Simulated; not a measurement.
# Ni3Pt (Pm-3m): notebook

One crystal, Ni3Pt, is run at these levels: PBEsol; tasks: single point.

Program: an electronic-structure code. These are calculated values, not measurements. Logs are shortened: lines on timing, memory, paths and dates and some standing lists are left out, and cuts for length are marked.

## Step 1: The structure

The structure is cubic, space group Pm-3m (No. 221). The conventional cell has a = 3.625 Å, b = 3.625 Å, c = 3.625 Å, α = 90.00°, β = 90.00°, γ = 90.00°. Pt (site symmetry m-3m) is surrounded by 12 Ni at 2.56 Å. Ni (site symmetry 4/mmm) is surrounded by 4 Pt at 2.56 Å and 8 Ni at 2.56 Å.

The cell comes from a database or a generator and needn't be the stable form of this composition.

## Step 2: Single point, PBEsol

Input file input.yaml:

```yaml
crystal:
  lattice:
    - [3.62456679, 0.0, 0.0]
    - [0.0, 3.62456679, 0.0]
    - [0.0, 0.0, 3.62456679]
  atoms:
    - { symbol: Pt, position: [0.0, 0.0, 0.0] }
    - { symbol: Ni, position: [0.5, 0.5, 0.0] }
    - { symbol: Ni, position: [0.0, 0.5, 0.5] }
    - { symbol: Ni, position: [0.5, 0.0, 0.5] }
hamiltonian:
  xc: pbesol
  pseudopotentials: { kind: paw }
kpoints:
  mp_grid: { grid: [7, 7, 7] }
scf:
  occupations: { method: fermi_dirac, width: 0.05 }
output:
  forces: true
  stress: true
  eigenvalues: true
```

Potentials or basis: built-in PAW.

The run is started by

```sh
$ dft run input.yaml --threads 2 --pin off --max-ram 5632MiB --backend cpu --events-out ev --progress --plain --runs-dir out
```

Log:

```text
Warning: RAYON_NUM_THREADS=2 ignored (pool sized by the plan → 2); use --threads N
Engine: dft, x86_64-unknown-linux-gnu
Pseudopotentials: kind: paw
Pseudopotential: Pt, paw, valence charge 18, recommended cutoff 420 eV (normal), Pt.paw
Pseudopotential: Ni, paw, valence charge 18, recommended cutoff 420 eV (normal), Ni.paw
Functional definition: PBEsol
  exchange = pbesol_x
  correlation = pbesol_c
Crystal: 4 atoms, lattice volume = 47.618 Å³
Basis set: ecut = 420 eV, 925 PW (Γ), exchange–correlation on 50×50×50 points (8 copies of the dense FFT grid, shifted against one another)
Bands: 44, of which v1, the nominal top of the filled ones, is band 36 counted from 1 (35 counted from 0)
Symmetry: 48 space group operations
Space group: Pm-3m (ITA 221), of the structure as read, at distance tolerance 3.6e-5 Å
k-points: 20 of 343
Non-local potential: Pt, projectors of the file, l = 0: 3, l = 1: 2, l = 2: 2, l = 3: 1
Non-local potential: Ni, projectors of the file, l = 0: 3, l = 1: 2, l = 2: 3, l = 3: 1
PAW form: soft (Blöchl's): semilocal exchange-correlation on the pseudo side does not see the compensation charge
PAW frozen core: Pt, regenerated for the run's functional, and the local potential with it (the file was generated under x = pbe(κ = 0.804, μ = 0.2195149727645171), c = pbe(β = 0.06672455060314922))
PAW frozen core: Ni, regenerated for the run's functional, and the local potential with it (the file was generated under x = pbe(κ = 0.804, μ = 0.2195149727645171), c = pbe(β = 0.06672455060314922))
PAW one-centre angular grid: Pt, 590 points (default); XC on 64 Gauss nodes
PAW one-centre angular grid: Ni, 590 points (default); XC on 64 Gauss nodes
Initial density: superposition of atomic densities (neutral atoms: chi_scale 0, normalization atom), corrected by the library's trained network
Initial wavefunctions: pseudopotential atomic-orbital guess
Functional: x = pbesol(κ = 0.804, μ = 0.12345679012345678), c = pbesol(β = 0.046)
SCF iter   1: F=—  HF=-29798.957263 eV  |F-HF|=—  |Δ(HF+E_count)|=         —  Δρ=2.57e-2  dr2=1.72e-1  ethr=1.77e-3  ⟨swp⟩=6.0  Hψ=2896  notcnv=0  defer=7
preconditioner: auto → Kerker (q_TF=auto, 2.923 Å⁻¹)  [metal: Δε(μ)=0.026 eV  Ē_g=8.412 eV  σ=0.050 eV  W_gap=0.13  n_scr=18 (ndim 8)  ℏωp=34.0 eV  f_vac=0.000  D(μ)=10.27/eV (n_scr^D=178)]
SCF iter   2: F=—  HF=-29798.930750 eV  |F-HF|=—  |Δ(HF+E_count)|=   2.65e-2  Δρ=7.30e-3  dr2=1.53e-2  ethr=2.38e-4  ⟨swp⟩=3.0  Hψ=1789  notcnv=0  defer=33
SCF iter   3: F=—  HF=-29798.927868 eV  |F-HF|=—  |Δ(HF+E_count)|=   2.88e-3  Δρ=1.88e-3  dr2=1.24e-3  ethr=2.12e-5  ⟨swp⟩=1.6  Hψ=1002  notcnv=0  defer=33
SCF iter   4: F=—  HF=-29798.927558 eV  |F-HF|=—  |Δ(HF+E_count)|=   3.10e-4  Δρ=3.48e-4  dr2=2.09e-5  ethr=1.72e-6  ⟨swp⟩=2.0  Hψ=1216  notcnv=0  defer=33
SCF iter   5: F=—  HF=-29798.927570 eV  |F-HF|=—  |Δ(HF+E_count)|=   1.15e-5  Δρ=1.85e-4  dr2=4.81e-6  ethr=2.90e-8  ⟨swp⟩=2.1  Hψ=1518  notcnv=0  defer=33
SCF iter   6: F=—  HF=-29798.927569 eV  |F-HF|=—  |Δ(HF+E_count)|=   1.25e-6  Δρ=4.10e-5  dr2=7.42e-7  ethr=6.69e-9  ⟨swp⟩=1.4  Hψ=1034  notcnv=0  defer=33
SCF iter   7: F=-29798.927569 eV  HF=-29798.927569 eV  |F-HF|=3.12e-8  |Δ(HF+E_count)|=   5.18e-8  Δρ=1.16e-5  dr2=6.97e-8  ethr=1.39e-10  ⟨swp⟩=7.7  Hψ=3805  notcnv=0
SCF 1 converged in 7 iterations: F = -29798.927569 eV  dr2 = 6.97e-8
SCF converged after 7 iterations
Free energy (F): -29798.927569 eV
Harris-Foulkes:  -29798.927569 eV  (|F-HF|=3.12e-8)
Internal energy: -29798.843215 eV  (E = F + TS)
E sigma→0 (E₀):  -29798.885392 eV
Entropy (-TS):   -0.084353 eV (-21.088 meV/atom)
Fermi energy:    19.595172 eV
--- Per-component energies (eV) ---
  E_band       = -958.953411
  E_kinetic    = 1485.738305
  E_local      = -11897.454478  (includes V_loc(G=0)·N_el)
  E_nonlocal   = 2115.436330
  E_hartree    = 4916.919999
  E_xc         = -513.815027
  E_vxc        = -630.445122  (∫ρ·V_xc dr)
  E_paw        = -14103.424848  (= ΣΔE_a)
  E_vpaw       = -1866.078273  (= ΣTr[D̂ρ^β])
  E_aug_tail   = 0.001778  (compensation charges beyond the density's cutoff)
  E_ewald      = -11803.124121
  E_core_change = 0.878848  (= ΣΔE_core)
  E_smearing   = -0.084353  (= −TS)
  E_closure    = -0.000000  (closes the sum)
  Σ components = -29798.927569   (vs F -29798.927569, Δ=0.00e0)
--- Forces (eV/Å), atoms counted from 1 ---
  atom   1  Pt    -0.00000000     0.00000000    -0.00000000
  atom   2  Ni     0.00000000    -0.00000000     0.00000000
  atom   3  Ni     0.00000000     0.00000000    -0.00000000
  atom   4  Ni     0.00000000    -0.00000000    -0.00000000
  max |Σ_I F_I| component: 8.26e-29 eV/Å
--- Stress (GPa, compression-positive) ---
       -6.640392       0.000000       0.000000
       -0.000000      -6.640392       0.000000
        0.000000       0.000000      -6.640392
  P = ⅓ Tr σ = -6.6404 GPa (-66.404 kbar)
--- Band table (eV; the first three rows and the last of 20) ---
  k-point 0: bands = ["-83.0836", "-83.0604", "-83.0604", "-79.0767", "-43.6790", "-43.6790", "-43.6790", "-43.6392", "-43.6392", "-43.6392", "-43.5229", "-43.5229", "-43.5229", "-33.2403", "-33.2403", "-33.2403", "10.1113", "13.6908", "13.6908", "14.7389", "14.7389", "14.7389", "15.5111", "17.5303", "17.5303", "17.5303", "18.7413", "18.7413", "19.3964", "19.6253", "19.6253", "19.6253", "19.7207", "19.7207", "20.0906", "20.0906", "20.0906", "21.8207", "21.8207", "21.8207", "28.0633", "30.0416", "30.0416", "32.1351"]
  k-point 1: bands = ["-83.0825", "-83.0614", "-83.0604", "-79.0767", "-43.6764", "-43.6764", "-43.6753", "-43.6401", "-43.6401", "-43.6395", "-43.5268", "-43.5246", "-43.5246", "-33.2428", "-33.2406", "-33.2406", "10.3818", "13.8138", "13.8357", "14.8142", "14.8345", "14.8345", "15.5880", "17.4290", "17.6019", "17.6019", "18.6349", "18.7800", "19.0762", "19.0762", "19.3017", "19.5544", "19.6227", "19.6255", "19.6693", "19.6693", "20.0866", "20.7285", "22.8439", "22.8439", "28.5267", "29.7829", "31.0354", "32.0170"]
  k-point 2: bands = ["-83.0798", "-83.0642", "-83.0604", "-79.0767", "-43.6695", "-43.6695", "-43.6661", "-43.6428", "-43.6428", "-43.6399", "-43.5363", "-43.5286", "-43.5286", "-33.2483", "-33.2411", "-33.2411", "11.1461", "14.0866", "14.1208", "15.0081", "15.1043", "15.1043", "15.8083", "17.1765", "17.7500", "17.7500", "18.0895", "18.0895", "18.3240", "18.8859", "18.8881", "18.9932", "19.1506", "19.2132", "19.2132", "19.4402", "19.6260", "20.0784", "24.5966", "24.5966", "28.8540", "29.2514", "30.7263", "30.7263"]
  k-point 19: bands = ["-83.0688", "-83.0676", "-83.0676", "-79.0765", "-43.6945", "-43.6940", "-43.6940", "-43.6338", "-43.6040", "-43.6040", "-43.6033", "-43.5022", "-43.5022", "-33.2479", "-33.2473", "-33.2473", "13.7397", "13.8360", "13.8360", "14.7056", "16.3943", "16.3943", "17.3773", "17.5415", "17.5415", "17.6672", "17.6672", "17.7730", "18.3831", "18.4600", "18.4600", "18.5576", "19.4443", "19.4673", "19.4673", "19.7188", "19.7188", "20.4936", "20.4936", "20.5924", "24.8293", "26.4721", "26.4721", "27.1692"]
```

Run time: 3.5 s. Hardware: 2 threads of Intel Xeon at 2.50GHz (Skylake/Cascade Lake), shared host; peak memory 0.37 GiB.

What came out:

```
Free energy            : -29798.9276 eV
Pressure               : -6.6 GPa
Band gap on the k mesh : none (metal or under the smearing width)
```

Caveat: the PAW data sets come from PBE, with cores solved anew for the run's functional, which leaves a small shift of forces and pressure. Spin polarisation is off, so any magnetic state and its effect on volume and gap are missing.

## Step 3: Single point, PBEsol, collinear spin, ferromagnetic start

Input file input.yaml:

```yaml
crystal:
  lattice:
    - [3.62456679, 0.0, 0.0]
    - [0.0, 3.62456679, 0.0]
    - [0.0, 0.0, 3.62456679]
  atoms:
    - { symbol: Pt, position: [0.0, 0.0, 0.0] }
    - { symbol: Ni, position: [0.5, 0.5, 0.0], spin: 1.0 }
    - { symbol: Ni, position: [0.0, 0.5, 0.5], spin: 1.0 }
    - { symbol: Ni, position: [0.5, 0.0, 0.5], spin: 1.0 }
hamiltonian:
  xc: pbesol
  pseudopotentials: { kind: paw }
magnetization:
  spin_polarized: true
kpoints:
  mp_grid: { grid: [7, 7, 7] }
scf:
  occupations: { method: fermi_dirac, width: 0.05 }
output:
  forces: true
  stress: true
  eigenvalues: true
```

Potentials or basis: built-in PAW.

The run is started by

```sh
$ dft run input.yaml --threads 2 --pin off --max-ram 5632MiB --backend cpu --events-out ev --progress --plain --runs-dir out
```

Log:

```text
Warning: RAYON_NUM_THREADS=2 ignored (pool sized by the plan → 2); use --threads N
[... 7 set-up lines as earlier in the session ...]
Crystal: 4 atoms, lattice volume = 47.618 Å³
Basis set: ecut = 420 eV, 925 PW (Γ), exchange–correlation on 50×50×50 points (8 copies of the dense FFT grid, shifted against one another)
Bands: 45, of which v1, the nominal top of the filled ones, is band 36 counted from 1 (35 counted from 0)
[... 2 set-up lines as earlier in the session ...]
Magnetic group: BNS 221.92 (UNI 1594), of the structure as read, at distance tolerance 3.6e-5 Å
k-points: 20 of 343
[... 7 set-up lines as earlier in the session ...]
Initial density: superposition of atomic densities (chi_scale 0.1, normalization cell)
Starting moments: Σ|m| = 3 μB on 3 of 4 sites
[... 2 set-up lines as earlier in the session ...]
SCF iter   1: F=—  HF=-29796.750603 eV  |F-HF|=—  |Δ(HF+E_count)|=         —  Δρ=6.36e-2 (↑5.09e-2 ↓6.36e-2)  dr2=8.39e0  dr2_m=9.15e-2  M=2.581 μB ∫|m|=2.666 μB  β_m=0.30  ethr=3.10e-3  ⟨swp⟩=5.7  Hψ=5949  notcnv=0  defer=1
Mixer restart at iter 1: flushing history
preconditioner: auto → Kerker (q_TF=auto, 2.923 Å⁻¹)  [metal: Δε(μ)=0.023 eV  Ē_g=8.720 eV  σ=0.050 eV  W_gap=0.11  n_scr=18 (ndim 8)  ℏωp=34.0 eV  f_vac=0.000  D(μ)=7.27/eV (n_scr^D=122)]
spin=Collinear: Kerker preconditioning applied to the charge; magnetization (m = ρ↑ − ρ↓) channel mixes plain (no charge-response kernel on spin).
SCF iter   2: F=—  HF=-29796.916351 eV  |F-HF|=—  |Δ(HF+E_count)|=   1.66e-1  Δρ=4.42e-2 (↑2.50e-2 ↓4.42e-2)  dr2=3.30e0  dr2_m=8.38e-2  M=2.482 μB ∫|m|=2.610 μB  β_m=0.49  ethr=3.10e-3  ⟨swp⟩=2.0  Hψ=2407  notcnv=0  defer=74
SCF iter   3: F=—  HF=-29798.818002 eV  |F-HF|=—  |Δ(HF+E_count)|=    1.90e0  Δρ=1.47e-2 (↑1.47e-2 ↓9.98e-3)  dr2=6.81e-2  dr2_m=3.59e-2  M=2.279 μB ∫|m|=2.508 μB  β_m=0.50  ethr=3.10e-3  ⟨swp⟩=2.9  Hψ=3074  notcnv=0  defer=74
SCF iter   4: F=—  HF=-29798.911555 eV  |F-HF|=—  |Δ(HF+E_count)|=   9.36e-2  Δρ=2.80e-2 (↑5.27e-3 ↓2.80e-2)  dr2=3.92e-1  dr2_m=8.00e-2  M=2.089 μB ∫|m|=2.326 μB  β_m=0.24  ethr=9.46e-5  ⟨swp⟩=2.5  Hψ=3744  notcnv=0  defer=78
SCF iter   5: F=—  HF=-29799.015072 eV  |F-HF|=—  |Δ(HF+E_count)|=   1.04e-1  Δρ=6.51e-3 (↑6.51e-3 ↓4.13e-3)  dr2=1.82e-2  dr2_m=1.17e-3  M=2.061 μB ∫|m|=2.323 μB  β_m=0.40  ethr=9.46e-5  ⟨swp⟩=3.0  Hψ=3754  notcnv=0  defer=78
SCF iter   6: F=—  HF=-29799.010666 eV  |F-HF|=—  |Δ(HF+E_count)|=         —  Δρ=2.61e-3 (↑2.61e-3 ↓1.82e-3)  dr2=5.41e-3  dr2_m=3.59e-4  M=2.059 μB ∫|m|=2.316 μB  β_m=0.40  ethr=2.53e-5  ⟨swp⟩=2.2  Hψ=3335  notcnv=0  defer=81
Mixer restart at iter 6: flushing history
SCF iter   7: F=—  HF=-29799.010964 eV  |F-HF|=—  |Δ(HF+E_count)|=   2.97e-4  Δρ=1.64e-3 (↑1.64e-3 ↓1.32e-3)  dr2=2.50e-3  dr2_m=4.61e-5  M=2.063 μB ∫|m|=2.321 μB  β_m=0.70  ethr=7.51e-6  ⟨swp⟩=2.5  Hψ=2450  notcnv=0  defer=81
SCF iter   8: F=—  HF=-29799.013083 eV  |F-HF|=—  |Δ(HF+E_count)|=   2.12e-3  Δρ=1.92e-3 (↑8.36e-4 ↓1.92e-3)  dr2=1.96e-3  dr2_m=1.48e-4  M=2.077 μB ∫|m|=2.335 μB  β_m=0.85  ethr=3.48e-6  ⟨swp⟩=2.0  Hψ=2638  notcnv=0  defer=81
SCF iter   9: F=—  HF=-29799.013682 eV  |F-HF|=—  |Δ(HF+E_count)|=   5.99e-4  Δρ=1.14e-3 (↑1.14e-3 ↓8.79e-4)  dr2=8.99e-4  dr2_m=7.68e-6  M=2.077 μB ∫|m|=2.336 μB  β_m=0.71  ethr=2.73e-6  ⟨swp⟩=2.0  Hψ=3329  notcnv=0  defer=81
SCF iter  10: F=—  HF=-29799.013227 eV  |F-HF|=—  |Δ(HF+E_count)|=   4.54e-4  Δρ=1.68e-4 (↑1.68e-4 ↓1.09e-4)  dr2=2.02e-5  dr2_m=7.98e-7  M=2.079 μB ∫|m|=2.338 μB  β_m=0.85  ethr=1.25e-6  ⟨swp⟩=2.4  Hψ=2758  notcnv=0  defer=81
SCF iter  11: F=—  HF=-29799.013223 eV  |F-HF|=—  |Δ(HF+E_count)|=   4.71e-6  Δρ=5.45e-5 (↑4.15e-5 ↓5.45e-5)  dr2=3.76e-6  dr2_m=2.61e-8  M=2.079 μB ∫|m|=2.339 μB  β_m=0.92  ethr=2.81e-8  ⟨swp⟩=2.5  Hψ=2881  notcnv=0  defer=81
SCF iter  12: F=—  HF=-29799.013222 eV  |F-HF|=—  |Δ(HF+E_count)|=   5.96e-7  Δρ=9.13e-6 (↑9.13e-6 ↓6.97e-6)  dr2=1.01e-7  dr2_m=1.53e-9  M=2.079 μB ∫|m|=2.339 μB  β_m=0.96  ethr=5.22e-9  ⟨swp⟩=2.4  Hψ=2372  notcnv=0  defer=81
SCF iter  13: F=-29799.013222 eV  HF=-29799.013222 eV  |F-HF|=4.96e-9  |Δ(HF+E_count)|=   2.81e-8  Δρ=2.35e-6 (↑1.72e-6 ↓2.35e-6)  dr2=7.15e-9  dr2_m=8.28e-11  M=2.079 μB ∫|m|=2.339 μB  ethr=1.39e-10  ⟨swp⟩=8.4  Hψ=8136  notcnv=0
SCF 1 converged in 13 iterations: F = -29799.013222 eV  dr2 = 7.15e-9
SCF converged after 13 iterations
Magnetization: 2.0791 μB (37.0396 up, 34.9604 down)
Absolute magnetization: 2.3413 μB (∫|ρ↑−ρ↓|, with the PAW one-centre terms)
Spin contamination: 0.0202 ħ² per cell (⟨S²⟩ above its minimum at these occupations)
Per-site moments (μB) at R_I (Å): [(0.29124225329037484, 1.0572192493799297), (0.6320582412224628, 1.0572192493799297), (0.6320582412224628, 1.0572192493799297), (0.6320582412224631, 1.0572192493799297)]
Free energy (F): -29799.013222 eV
Harris-Foulkes:  -29799.013222 eV  (|F-HF|=4.96e-9)
Internal energy: -29798.957032 eV  (E = F + TS)
E sigma→0 (E₀):  -29798.985127 eV
Entropy (-TS):   -0.056190 eV (-14.048 meV/atom)
Fermi energy:    19.713866 eV
--- Per-component energies (eV) ---
  E_band       = -959.869074
  E_kinetic    = 1485.566330
  E_local      = -11896.005552  (includes V_loc(G=0)·N_el)
  E_nonlocal   = 2115.177623
  E_hartree    = 4915.443030
  E_xc         = -513.888723
  E_vxc        = -630.539364  (∫ρ·V_xc dr)
  E_paw        = -14103.006249  (= ΣΔE_a)
  E_vpaw       = -1864.949563  (= ΣTr[D̂ρ^β])
  E_aug_tail   = 0.001782  (compensation charges beyond the density's cutoff)
  E_ewald      = -11803.124121
  E_core_change = 0.878848  (= ΣΔE_core)
  E_smearing   = -0.056190  (= −TS)
  E_closure    = 0.000000  (closes the sum)
  Σ components = -29799.013222   (vs F -29799.013222, Δ=0.00e0)
--- Forces (eV/Å), atoms counted from 1 ---
  atom   1  Pt    -0.00000000    -0.00000000     0.00000000
  atom   2  Ni    -0.00000000     0.00000000    -0.00000000
  atom   3  Ni     0.00000000     0.00000000    -0.00000000
  atom   4  Ni    -0.00000000    -0.00000000     0.00000000
  max |Σ_I F_I| component: 7.07e-29 eV/Å
--- Stress (GPa, compression-positive) ---
       -5.037225       0.000000       0.000000
        0.000000      -5.037225       0.000000
        0.000000       0.000000      -5.037225
  P = ⅓ Tr σ = -5.0372 GPa (-50.372 kbar)
--- Band table (eV; the first three rows and the last of 40) ---
  k-point 0 ↑: bands = ["-83.5385", "-83.5157", "-83.5157", "-78.9808", "-44.1143", "-44.1143", "-44.1143", "-44.0644", "-44.0644", "-44.0644", "-43.9937", "-43.9937", "-43.9937", "-33.1734", "-33.1734", "-33.1734", "10.1195", "13.6487", "13.6487", "14.6074", "14.6074", "14.6074", "15.2592", "17.1791", "17.1791", "17.1791", "18.4199", "18.4199", "19.0617", "19.1719", "19.1719", "19.1719", "19.4459", "19.4459", "19.8267", "19.8267", "19.8267", "21.8245", "21.8245", "21.8245", "27.9145", "29.9603", "29.9603", "32.1222", "32.1222"]
  k-point 1 ↑: bands = ["-83.5375", "-83.5167", "-83.5157", "-78.9808", "-44.1113", "-44.1113", "-44.1096", "-44.0653", "-44.0653", "-44.0646", "-43.9986", "-43.9958", "-43.9958", "-33.1758", "-33.1736", "-33.1736", "10.3900", "13.7742", "13.7934", "14.6850", "14.7094", "14.7094", "15.3404", "17.0793", "17.2533", "17.2533", "18.3232", "18.4552", "18.7335", "18.7335", "18.9714", "19.1721", "19.2751", "19.3475", "19.3493", "19.3493", "19.8209", "20.7092", "22.7892", "22.7892", "28.3957", "29.7008", "30.9604", "32.0015", "32.0057"]
  k-point 2 ↑: bands = ["-83.5347", "-83.5194", "-83.5157", "-78.9808", "-44.1036", "-44.1036", "-44.0973", "-44.0680", "-44.0680", "-44.0651", "-44.0113", "-44.0006", "-44.0006", "-33.1813", "-33.1740", "-33.1740", "11.1546", "14.0457", "14.0891", "14.8875", "15.0025", "15.0025", "15.5780", "16.8260", "17.4450", "17.4450", "17.7573", "17.7573", "18.0536", "18.5430", "18.6853", "18.7163", "18.8484", "18.8484", "18.9581", "19.1621", "19.1726", "19.8089", "24.5200", "24.5200", "28.7363", "29.1661", "30.6782", "30.6782", "31.4078"]
  k-point 19 ↓: bands = ["-82.7388", "-82.7376", "-82.7376", "-78.8048", "-43.3583", "-43.3570", "-43.3570", "-43.3487", "-43.2654", "-43.2654", "-43.2647", "-43.2156", "-43.2156", "-32.9687", "-32.9681", "-32.9681", "13.8689", "13.9763", "13.9763", "14.8960", "16.6196", "16.6196", "17.5924", "17.7677", "17.7677", "17.8892", "17.8892", "18.0005", "18.4616", "18.6041", "18.6214", "18.6214", "19.7231", "19.7645", "19.7645", "20.0066", "20.0066", "20.6791", "20.6791", "20.7491", "25.0740", "26.6034", "26.6034", "27.2912", "38.2632"]
```

Run time: 12 s. Hardware: 2 threads of Intel Xeon at 2.50GHz (Skylake/Cascade Lake), shared host; peak memory 0.45 GiB.

What came out:

* Free energy: -29799.0132 eV
* Pressure: -5.0 GPa
* Band gap on the k mesh: none (metal or under the smearing width)
* Net moment: 2.08 μB per cell
* Absolute moment: 2.34 μB per cell
* Site moments: Pt +0.29; Ni +0.63 μB

Caveat: the PAW data sets come from PBE, with cores solved anew for the run's functional, which leaves a small shift of forces and pressure.
